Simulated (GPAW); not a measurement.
Runs of GPAW 26.7.0 on Te2Mo. The structure is hexagonal, space group P6_3/mmc (No. 194). Conventional cell: a = 3.518 Å, b = 3.518 Å, c = 13.974 Å, α = 90.00°, β = 90.00°, γ = 120.00°. Around Te (site symmetry 3m) lie 3 Mo at 2.72 Å. Around Mo (site symmetry -6m2) lie 6 Te at 2.72 Å. 

```tsv
task	level	potentials or basis	spin	cell	k mesh	cutoff (eV)	eigensolver	maxiter	band path	band points	spin axis theta (degrees)	other keys	gap on the mesh (eV)	pressure (GPa)	relaxed volume (Å³/atom)	largest force (eV/Å)
band structure	revTPSS	GPAW PAW data sets (gpaw-data 1.2.1), pw	SOC, no magnetisation	as given	5 × 5 × 2	600	davidson	150	GMKGALHA,LM,KH	60	54.7	-	0.67	-0.8	-	0.02
band structure	vdW-DF2	GPAW PAW data sets (gpaw-data 1.2.1), pw	SOC, no magnetisation	as given	5 × 5 × 2	600	-	150	GMKGALHA,LM,KH	80	90	-	0.69	-	-	0.93
one-shot levels on a semilocal density	TPSS	GPAW PAW data sets (gpaw-data 1.2.1), pw	off	as given	4 × 4 × 1	500	-	60	-	-	-	several, not listed	0.91	-	-	-
relaxation of cell and atoms	MS2	GPAW PAW data sets (gpaw-data 1.2.1), pw	off	relaxed	5 × 5 × 2	600	-	150	-	-	-	-	1.00	0.0	25.44	0.01
band structure	vdW-DF-cx	GPAW PAW data sets (gpaw-data 1.2.1), pw	SOC, no magnetisation	as given	5 × 5 × 2	600	-	150	GMKGALHA,LM,KH	80	0	-	0.66	-	-	0.16
relaxation of cell and atoms	rSCAN	GPAW PAW data sets (gpaw-data 1.2.1), pw	off	relaxed	5 × 5 × 2	600	-	150	-	-	-	-	1.02	0.0	26.73	0.01
band structure	LDA	JTH PAW 2.0, LDA, pw	off	as given	5 × 5 × 2	600	-	150	GMKGALHA,LM,KH	80	-	-	0.64	(b)	-	0.17
relaxation of cell and atoms	AM05	PAW data sets generated in the run's folder for this functional, pw	off	relaxed to 5 GPa	5 × 5 × 2	600	-	150	-	-	-	-	0.37	4.9	-	0.01
band structure	LDA	the program's PAW data sets (release 1.2.1) made for this functional, other valence, pw	off	as given	5 × 5 × 2	600	-	150	GMKGALHA,LM,KH	80	-	-	0.65	(a)	-	0.33
band structure	AM05	PAW data sets generated in the run's folder for this functional, pw	SOC, no magnetisation	as given	5 × 5 × 2	600	-	150	GMKGALHA,LM,KH	60	0	-	0.69	(c)	-	0.27
```

Alike in all rows: smearing fermi-dirac 0.05 eV; the mesh is coarse, so values aren't converged.

Problem. Fill in the values left out.

Solution. (a) -4.7; (b) -2.1; (c) -1.9.

Caveats: some runs use coarse meshes; the PAW data sets were made with another functional, which shifts forces and pressure a little (some runs); spin-orbit coupling is left out, which moves the levels of the heavy elements (some runs); spin-orbit coupling was added after a scalar SCF, so levels and gaps hold it while energy, forces, pressure and moments don't (some runs); this program's spin-orbit splittings come out too wide for heavy elements (some runs); this functional lacks dispersion, which binds the layers, so the pressure and a relaxed spacing across them are unreliable (some runs); an odd mesh through Γ misses points on the zone boundary, where band edges often lie (some runs); the real-space grid changes only in steps as the cell moves (some runs).

A k mesh can miss the band edges, and rows without SOC leave out spin-orbit coupling on Mo, Te.

The runs don't all hold the same shells in valence.

Runs at the PBE level aren't shown here.

Run times: 10 timed runs behind this (inputs of 6 atoms) took 3.3 to 36 min of wall time each (median 5.7 min), on one thread of various AMD EPYC, Arm Neoverse and Intel Xeon processors. Among them: AM05 band structure, 3.8 min; LDA band structure (2 runs), 3.3 to 4.8 min each; vdW-DF-cx band structure, 5.7 min; AM05 cell relaxation, 8.9 min; rSCAN cell relaxation, 20 min; MS2 cell relaxation, 36 min. The times give a sense of scale, and aren't a controlled comparison. The hosts were shared with other jobs.
